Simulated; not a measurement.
Cr:

```xyz
2
Lattice="2.7140 0.0000 0.0000 -1.3570 2.3504 0.0000 0.0000 0.0000 4.4100" Properties=species:S:1:pos:R:3 pbc="T T T"
Cr    1.3570    0.7835    3.3075
Cr    0.0000    1.5669    1.1025
```

This isn't the form of Cr at room conditions, which is bcc.

Base run:

```yaml
Program: an electronic-structure code
Functional: PBEsol
Potentials_or_basis: built-in PAW
Cutoff: "420 eV (not typed: the program's choice for these potentials)"
k_mesh: 11 × 11 × 6
Occupations: fermi-dirac, width 0.05 eV
Spin: collinear spin, antiferromagnetic start
Starting_moments: "[3.0, -3.0] μB"
```

Its results: band gap on the k mesh none (metal or under the smearing width); pressure -32.1 GPa.

**Question.** The run is repeated on the same cell with these changes: spin from collinear spin, antiferromagnetic start to no spin polarisation. What comes out?

**Answer.** Band gap on the k mesh none (metal or under the smearing width); pressure -34.1 GPa.

Caveats: the pressure on the cell as given is tens of GPa; the PAW data sets come from PBE, with cores solved anew for the run's functional, which leaves a small shift of forces and pressure; the starting moments weren't kept (some runs).

Of two timed runs behind this (PBEsol single point; inputs of 2 atoms), the shorter took 1.1 s of wall time and the longer 25 s, on 2 threads of Intel Xeon Platinum 8259CL (Skylake/Cascade Lake). The hosts were shared, and the program was a development build.
